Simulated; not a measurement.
# Br: the effect of functional

Br:

```
Br
1.0
     3.36325   -2.32255    0.00000
     3.36325    2.32255    0.00000
     0.00000    0.00000    8.70230
Br
4
Direct
  0.36510 0.63490 0.39010
  0.13490 0.86510 0.89010
  0.63490 0.36510 0.60990
  0.86510 0.13490 0.10990
```

Alike in all runs:

```yaml
Program: an electronic-structure code
Task: band structure
Potentials_or_basis: all-electron LAPW, scalar-relativistic
Cutoff: 319 eV (chosen from the basis error)
Basis_error_allowed: 0.002 eV/atom
k_mesh: 7 × 7 × 3
Occupations: fermi-dirac, width 0.05 eV
Spin: no spin polarisation
```

```tsv
functional	gap on the mesh (eV)	pressure (GPa)	largest force (eV/Å)
PBEsol	1.85	0.1	0.72
LDA	1.76	-1.2	0.69
r2SCAN	2.23	0.7	0.59
PBE	?	?	?
```

Q: What does the run with functional PBE give?

A: gap on the mesh 1.91 eV; pressure 1.8 GPa; largest force 0.87 eV/Å.

A k mesh can miss the band edges.

Wall times with 4 atoms in the input: LDA band structure, 51 s; PBE band structure, 52 s; PBEsol band structure, 53 s; r2SCAN band structure, 55 s. They ran on 2 threads of Arm Neoverse V2. Each time covers all that its run computed. The hosts were shared, and the program was a development build.
